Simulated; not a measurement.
**BePd, one cell by several methods**

```
Be Pd
1.0
     2.81164    0.00000    0.00000
     0.00000    2.81164    0.00000
     0.00000    0.00000    2.81164
Be Pd
1 1
Direct
  0.00000 0.00000 0.00000
  0.50000 0.50000 0.50000
```

Atom numbers follow the list: Be1, Pd2.

Structure from Materials Project entry mp-11274 (possibly hypothetical), not relaxed further.

Spin polarisation is left out, and whether a magnetic state lies lower isn't shown here.

Methods: DFT, r2SCAN, PAW with the program's default frozen-core files, scalar-relativistic; DFT, r2SCAN, all-electron PAW with datasets made for the crystal, scalar-relativistic; DFT, r2SCAN, all-electron LAPW, scalar-relativistic.

For PAW: a Γ-centred 13×13×13 k mesh, Fermi–Dirac smearing of 0.03 eV, cutoff 500 eV, no spin polarisation; the PAW files were made with PBE, and the program remakes their frozen cores for this functional. The crystal-made all-electron datasets (AE datasets) take a cutoff of 260 eV at this cell. LAPW targets a basis error of 0.5 meV/atom. The runs share mesh, smearing and spin set-up. Plane-wave (PAW) pressures include the program's estimate of the Pulay term.

Stress and pressure are positive in compression.

Levels count from the Fermi level.

```json
{"quantity": "pressure (GPa)", "PAW": "0.18", "AE datasets": "0.21", "LAPW": "0.24"}
{"quantity": "highest filled level at M (eV)", "PAW": "-1.423", "AE datasets": "-1.421", "LAPW": "-1.421"}
{"quantity": "lowest empty level at M (eV)", "PAW": "5.791", "AE datasets": "5.797", "LAPW": "5.796"}
{"quantity": "highest filled level at Γ (eV)", "PAW": "-2.534", "AE datasets": "-2.530", "LAPW": "-2.530"}
{"quantity": "lowest empty level at Γ (eV)", "PAW": "5.852", "AE datasets": "5.854", "LAPW": "5.854"}
{"quantity": "highest filled level at X (eV)", "PAW": "-0.053", "AE datasets": "-0.053", "LAPW": "-0.053"}
{"quantity": "lowest empty level at X (eV)", "PAW": "11.062", "AE datasets": "11.063", "LAPW": "11.063"}
```

Run times: 3 timed runs behind this (inputs of 2 atoms) took 24 to 34 s of wall time each, on one thread (processor not recorded). Launch command: `dft run input.yaml --threads 1 --pin off --max-ram 2048MiB --backend cpu --events-out ev --progress --plain --runs-dir out`. The program was a development build.
